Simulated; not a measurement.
**A sublattice moved along a line in AlGaN2**

The calculation used DFT LDA, scalar-relativistic, plane waves, PAW. The runs took a 420 eV cutoff, a Γ-centred 8×8×6 mesh and Gaussian smearing (0.05 eV). No spin polarisation. Energies are free energies at this smearing, counted from the undisturbed cell; pressure is positive in compression.

Zero of the scan (as given, not relaxed at this level; it stands at -5.0 GPa, and it needn't be the usual structure):

```xyz
4
Lattice="3.1409 0.0000 0.0000 0.0000 3.1409 0.0000 0.0000 0.0000 4.4238" Properties=species:S:1:pos:R:3 pbc="T T T"
Al    1.5704    1.5704    2.2119
Ga    0.0000    0.0000    0.0000
N     1.5704    0.0000    3.2660
N     0.0000    1.5704    1.1579
```

Every Ga atom is moved by x along the Cartesian unit vector (0.000, 1.000, 0.000); the cell and all other atoms stay fixed.

| x (Å) | ΔE (meV/cell) | force along x on the moved atoms (eV/Å) | pressure (GPa) | gap on the mesh (eV) |
| --- | --- | --- | --- | --- |
| -0.3000 | 603.5 | 4.27 | 0.4 | 2.65 |
| -0.1500 | 143.7 | ? | ? | 2.77 |
| 0.0000 | 0.0 | 0.00 | -5.0 | 2.86 |
| 0.0375 | 8.8 | -0.47 | -4.9 | 2.85 |
| 0.0750 | 35.5 | -0.95 | -4.6 | 2.83 |
| 0.1125 | 80.3 | -1.44 | -4.2 | 2.80 |
| 0.1875 | ? | ? | -2.9 | 2.74 |
| 0.2250 | 330.2 | -3.04 | -2.0 | 2.71 |
| 0.2625 | 455.3 | -3.64 | -0.9 | 2.68 |

By symmetry 0.3000 repeats -0.3000, -0.2250 repeats 0.2250, 0.1500 repeats -0.1500, -0.0750 repeats 0.0750 in energy; the slope of the energy along the path changes sign there.

Give the withheld values.

force along x on the moved atoms (eV/Å) at x (Å) = -0.1500: 1.95; pressure (GPa) at x (Å) = -0.1500: -3.7; ΔE (meV/cell) at x (Å) = 0.1875: 226.7; force along x on the moved atoms (eV/Å) at x (Å) = 0.1875: -2.48.

Cost: 9 of the runs behind this (LDA single point; inputs of 4 atoms) took 13 to 21 s of wall time each (median 15 s), on one thread of Intel Xeon at 2.5 GHz (Skylake/Cascade Lake). Launch command: `dft run input.yaml --threads 1 --pin off --max-ram 2560MiB --backend cpu --events-out ev --progress --plain --runs-dir out`. The hosts were shared, and the program was a development build.
